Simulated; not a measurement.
# Electric field gradients in InGa₃N₄

Theory: DFT LDA, scalar-relativistic, plane waves, PAW. Plane waves to 420 eV; Γ-centred k mesh 12×12×4; fixed occupations. No spin polarisation.

Relaxed structure:
```
CELL_PARAMETERS angstrom
3.23155 0.00000 0.00000
-1.61578 2.79861 0.00000
0.00000 0.00000 10.62190
ATOMIC_POSITIONS crystal
In 0.00000 0.00000 0.99758
Ga 0.66667 0.33333 0.25941
Ga 0.66667 0.33333 0.73789
Ga 0.00000 0.00000 0.49849
N 0.66667 0.33333 0.08015
N 0.66667 0.33333 0.55617
N 0.00000 0.00000 0.31686
N 0.00000 0.00000 0.79526
```

Spin–orbit coupling is left out, which matters for gradients at heavy nuclei.

Give V_zz (10²¹ V/m²) and the asymmetry η at each distinct site.

Answers

| atom | V_zz | η |
| --- | --- | --- |
| In (atom 1) | 3.17 | 0.00 |
| Ga (atom 2) | -0.882 | 0.00 |
| Ga (atom 3) | -1.56 | 0.00 |
| Ga (atom 4) | -1.42 | 0.00 |
| N (atom 5) | 2.40 | 0.00 |
| N (atom 6) | -0.463 | 0.00 |
| N (atom 7) | -0.477 | 0.00 |
| N (atom 8) | 0.122 | 0.00 |

Whether InGa3N4 exists in this form wasn't checked.

Cost: 1 run of about 0.73 core-minutes, on Oxide Virtual Turin-like Processor (Zen 5) (shared hosts).